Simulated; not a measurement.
# PbSe: the effect of functional

Crystal: PbSe.

```xyz
2
Lattice="3.7589 0.0000 0.0000 0.0000 3.7589 0.0000 0.0000 0.0000 3.7589" Properties=species:S:1:pos:R:3 pbc="T T T"
Pb    0.0000    0.0000    0.0000
Se    1.8795    1.8795    1.8795
```

Measurements of this composition are mostly on another form, of space group No. 225.

The cell isn't the ideal one: volume scaled by 0.98.

Alike in all runs:

* Program: an electronic-structure code
* Task: single point
* Potentials or basis: all-electron LAPW, scalar-relativistic
* Cutoff: 159 eV (chosen from the basis error)
* Basis error allowed: 0.001 eV/atom
* k mesh: 7 × 7 × 7
* Occupations: fermi-dirac, width 0.05 eV
* Spin: no spin polarisation

Q: One run gave: pressure 0.3 GPa. Which functional did it use?
A. LDA
B. r2SCAN
C. PBEsol

A: B.

```csv
functional,pressure (GPa)
LDA,-4.0
PBEsol,-2.3
r2SCAN,0.3
```

Runs at the PBE level aren't shown here.

Wall-clock times with 2 atoms in the input: LDA single point, 7.8 s; PBEsol single point, 8 s; r2SCAN single point, 12 s. They ran on one thread of Arm Neoverse V1. The times give a sense of scale, and aren't a controlled comparison. The hosts were shared, and the program was a development build.
